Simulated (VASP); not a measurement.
Input of a VASP 6.6.1 run:

Contents of INCAR:

```
SYSTEM = HfPd
  PREC = Accurate
  ENCUT = 520
  EDIFF = 1E-6
  ISMEAR = -1
  SIGMA = 0.05
  LREAL = .FALSE.
  LASPH = .TRUE.
  NELM = 100
  ALGO = Fast
  ISIF = 2
  LWAVE = .FALSE.
  LCHARG = .TRUE.
  GGA = PE
  LELF = .TRUE.
  LVHAR = .TRUE.
  NBANDS = 17
```

The input KPOINTS:

```
Automatic mesh
0
G
  4 4 4
  0 0 0
```

POSCAR

```
HfPd
1.0
    3.3055844100      0.0000000000      0.0000000000
    0.0000000000      3.3055844100      0.0000000000
    0.0000000000      0.0000000000      3.3055844100
Hf Pd
1 1
Direct
   -0.0000609919     -0.0006003948     -0.0005698674
    0.5001022970      0.5010069955      0.5009557944
```

Potentials or basis: VASP PAW PBE potentials, release 64 (Hf_pv, Pd).

Launch:

```console
$ cat potpaw_PBE.64/Hf_pv/POTCAR potpaw_PBE.64/Pd/POTCAR > POTCAR
$ mpirun -np 1 vasp_std > vasp.out
```

Question: Estimate the largest force.

Answer: 0.019 eV/Å.

Question: Predict the band gap on the k mesh.

Answer: None (metal or under the smearing width).

Forces in eV/Å, atoms in the order of the input:
```
Hf   0.001  0.014  0.013
Pd  -0.001 -0.014 -0.013
```

Caveat: the k mesh is coarse (spacing up to 0.48 Å⁻¹), so the values aren't converged. Spin-orbit coupling is left out, which matters for the levels of Hf.

Cost: the PBE single point behind this (2 atoms in its input) took 37 s (wall time) on one MPI rank of Intel Xeon Platinum 8375C (Ice Lake). The host was shared with other jobs, which can slow a run.
